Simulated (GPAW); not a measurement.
A run of GPAW 26.7.0:

run.py

```python
from ase import Atoms
from ase.dft.bandgap import bandgap
from ase.io import write
from ase.units import GPa
from gpaw import GPAW, PW, setup_paths

setup_paths.insert(0, '.')

atoms = Atoms(['Pb', 'Zr', 'O', 'O', 'O'],
              cell=[[4.208933, 0.0, 0.0],
                    [0.0, 4.208933, 0.0],
                    [0.0, 0.0, 4.208933]],
              scaled_positions=[[0.5, 0.5, 0.5],
                                [0.0, 0.0, 0.0],
                                [0.0, 0.5, 0.0],
                                [0.0, 0.0, 0.5],
                                [0.5, 0.0, 0.0]],
              pbc=True)

calc = GPAW(mode=PW(800),
            xc='PBEsol',
            kpts={'size': (6, 6, 6), 'gamma': True},
            occupations={'name': 'fermi-dirac', 'width': 0.05},
            nbands=38,
            convergence={'density': 1e-05, 'energy': 1e-05},
            maxiter=150,
            txt='gpaw.txt')
atoms.calc = calc
energy = atoms.get_potential_energy()
forces = atoms.get_forces()
stress = atoms.get_stress()
calc.write('gs.gpw')
write('result.traj', atoms)
print(f'Energy: {energy:.6f} eV')
print('Forces (eV/A):')
print(forces.round(4))
print('Stress (GPa):', (stress / GPa).round(3))
print('Fermi level:', round(calc.get_fermi_level(), 4), 'eV')
print(f'Gap: {bandgap(calc)[0]:.4f} eV, direct: {bandgap(calc, direct=True)[0]:.4f} eV')
```

Potentials or basis: PAW data sets generated in the run's folder for this functional, pw.

The run is started by

```console
$ gpaw-setup -f PBEsol O Pb Zr
$ OMP_NUM_THREADS=1 python run.py
```

Hardware: 1 thread of Arm Neoverse V2 (shared host).

Q: Estimate the wall time of this run.

A: It took 49 s on 1 thread of Arm Neoverse V2 (shared host), peak memory 0.24 GiB. Counts: scf iterations 10, plane waves 3887, bands 38, k points 20.
